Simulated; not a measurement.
A run of the program is set up as follows.

input.yaml

```yaml
crystal:
  lattice:
    - [4.144, 0.0, 0.0]
    - [0.0, 4.144, 0.0]
    - [0.0, 0.0, 4.144]
  atoms:
    - { symbol: In, position: [0.0, 0.0, 0.0] }
    - { symbol: Ag, position: [0.5, 0.5, 0.0] }
    - { symbol: Ag, position: [0.5, 0.0, 0.5] }
    - { symbol: Ag, position: [0.0, 0.5, 0.5] }
kpoints:
  mp_grid: { grid: [7, 7, 7] }
  band_path:
    path:
      - [0.0, 0.0, 0.0]
      - [0.0, 0.5, 0.0]
      - [0.5, 0.5, 0.0]
      - [0.0, 0.0, 0.0]
      - [0.5, 0.5, 0.5]
      - [0.0, 0.5, 0.0]
    npoints: 12
scf:
  occupations: { method: fermi_dirac, width: 0.05 }
hamiltonian:
  xc: lda
  pseudopotentials: { kind: all_electron, lapw: { basis_error: 0.002 } }
output:
  forces: true
  stress: true
  eigenvalues: true
```

Potentials or basis: all-electron LAPW, scalar-relativistic.

Launch:

```bash
$ dft run input.yaml --threads 2 --pin off --max-ram 8192MiB --backend cpu --events-out ev --progress --plain --runs-dir out
```

Question: Predict the band gap along the path.

Answer: None (metal or under the smearing width).

Question: What does it give for the pressure?

Answer: -4.6 GPa.

Levels at the corners of the path, in eV from the Fermi level:
```csv
point,band 36,band 37,band 38,band 39,band 40,band 41,band 42,band 43
Γ,-3.21,-3.21,-0.25,-0.25,-0.25,3.00,4.79,4.79
X,-4.23,-3.81,-3.21,3.29,3.29,3.31,4.34,4.34
M,-4.15,-3.09,-2.56,-1.65,-1.65,5.60,5.63,7.05
Γ,-3.21,-3.21,-0.25,-0.25,-0.25,3.00,4.79,4.79
R,-3.43,-2.32,-2.32,-2.32,-0.82,-0.39,1.96,1.96
X,-4.23,-3.81,-3.21,3.29,3.29,3.31,4.34,4.34
```

Caveat: spin-orbit coupling is left out, which moves the levels of the heavy elements.

Timing: the LDA band structure behind this (4 atoms in its input) took 29 s of wall time on 2 threads of Arm Neoverse N1, with a peak memory of 0.39 GiB. The host was shared with other jobs. The program was a development build.
